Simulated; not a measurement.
# How much do the gradients of Zn₂In₂O₅ depend on the method?

Cell: a Materials Project structure (computed, not necessarily an observed phase), taken as it stands.

```
CELL_PARAMETERS angstrom
3.48068 0.00000 0.00000
-1.74034 3.01436 0.00000
0.00000 0.00000 23.19753
ATOMIC_POSITIONS crystal
Zn 0.66667 0.33333 0.05686
Zn 0.33333 0.66667 0.55686
Zn 0.33333 0.66667 0.31795
Zn 0.66667 0.33333 0.81795
In 0.00000 0.00000 0.18707
In 0.00000 0.00000 0.68707
In 0.66667 0.33333 0.43891
In 0.33333 0.66667 0.93891
O 0.33333 0.66667 0.03465
O 0.66667 0.33333 0.53465
O 0.66667 0.33333 0.14319
O 0.33333 0.66667 0.64319
O 0.33333 0.66667 0.23267
O 0.66667 0.33333 0.73267
O 0.66667 0.33333 0.34378
O 0.33333 0.66667 0.84378
O 0.33333 0.66667 0.44292
O 0.66667 0.33333 0.94292
```

Atoms are numbered from 1 in the order listed; like atoms form one site, named after its first atom.

First run. Method: Kohn–Sham DFT, PBE, plane waves and PAW, scalar-relativistic, 420 eV cutoff, Γ-centred 7×7×1 k-points, Fermi–Dirac smearing 0.02 eV.

```csv
site,atom,V_zz (10²¹ V/m²),η
Zn1,1,-0.70,0.00
Zn3,3,-2.09,0.00
In5,5,9.53,0.00
In7,7,1.37,0.00
O9,9,-1.32,0.00
O11,11,-0.35,0.00
O13,13,0.53,0.00
O15,15,-0.79,0.00
O17,17,-8.16,0.00
```

Second run. The same atoms and settings, except that the functional is r2SCAN and the cutoff is 500 eV.

(1) Given the first result, estimate the second.

Results:

(1) 

```csv
site,atom,V_zz,η,change of V_zz
Zn1,1,-0.66,0.00,+0.04
Zn3,3,-2.12,0.00,-0.03
In5,5,9.38,0.00,-0.15
In7,7,1.46,0.00,+0.09
O9,9,-1.36,0.00,-0.04
O11,11,-0.58,0.00,-0.23
O13,13,0.28,0.00,-0.25
O15,15,-0.87,0.00,-0.08
O17,17,-8.05,0.00,+0.11
```

The largest change of V_zz is on O13, from 0.53 to 0.28. In per cent, |V_zz| changes by -5 to +1 on Zn, -2 to +6 on In, -46 to +9 on O (all sites that start above 0.5).

Without spin–orbit coupling (the program notes it for In) the gradients can shift by some per cent, and by up to a factor of two, as the program warns.
For the first run: With a gap of 0.6 eV on this mesh, small gradients can still move by 0.1 × 10²¹ V/m² or more as the k-mesh gets denser.
For the second run: At this cell the r2SCAN pressure is -7 GPa, so with r2SCAN the cell would shrink if it were relaxed. The entry's cell may itself be off. With these PAW files V_zz is typically within 2 to 3 % of all-electron values, but misses above 10 % occur on Zn. With a gap of 1.0 eV on this mesh, small gradients can still move by 0.1 × 10²¹ V/m² or more as the k-mesh gets denser.

Cost: of two timed runs behind this (inputs of 18 atoms), the shorter took 36 s of wall time and the longer 71 s, on one thread of Arm Neoverse V1. Launch command: `dft run input.yaml --threads 1 --pin off --max-ram 2560MiB --backend cpu --events-out ev --progress --plain --runs-dir out`. The hosts were shared, and the program was a development build.
